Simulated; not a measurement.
# Y₂In: enthalpy against pressure

Y₂In, P6_3/mmc, a = 5.391 Å, c = 6.778 Å. The structure is a COD entry; whether it is the stable form wasn't checked. The program: r2SCAN, PAW, 500 eV, Γ-centred 12×12×6 mesh on 6 atoms, Gaussian smearing 0.10 eV; no spin polarisation. Cell and atoms are relaxed at each pressure, and no other structure is tried, so the rows at high pressure may lie past a change of phase. y is the enthalpy over the state at zero pressure; there V0 = 28.435 Å³/atom. The pressures are the targets, met within 0.03 GPa.

```
P (GPa) y (eV/atom)
   -3.0      -0.5478
    0.0       0.0000
    3.0       0.5194
    8.0            ?
   15.0       2.4038
   30.0       4.4803
   60.0       8.0982
```

Question: Fit y = c1 P + c2 P² + c3 P³ to the other rows, say what c1 and c2 mean, and predict the missing value.

Answer: Least squares on the rows shown. y = 0.17539 P − 0.0010702 P² + 6.6117×10⁻⁶ P³. Since dH/dP = V, c1 is V0: 0.17539 eV/GPa × 160.2 = 28.097 Å³ against 28.435; c2 = −V0/(2B0) gives B0 = 82 GPa, where a Birch–Murnaghan fit to the volumes of the same runs (not shown) gives 57 GPa: a cubic over this range folds the higher terms into c2. Above P = −c2/(3 c3) = 54 GPa the cubic's slope, the volume, would rise with pressure, so the form fails there. At P = 8.0 the fit asked for gives 1.3380 eV/atom. The run gave 1.3365 eV/atom, so the fit is 0.0015 eV/atom too high, within the rms miss on the fitted rows (0.0068 eV/atom).

Run times: 7 of the runs behind this (inputs of 6 atoms) took 2.9 to 5.4 min of wall time each (median 4.1 min), on one thread of Arm Neoverse V1. For example: r2SCAN cell relaxation, 2.9 min. Launch command: `dft run input.yaml --threads 1 --pin off --max-ram 2560MiB --backend cpu --events-out ev --progress --plain --runs-dir out`. The hosts were shared, so the times are rough. The program was a development build.
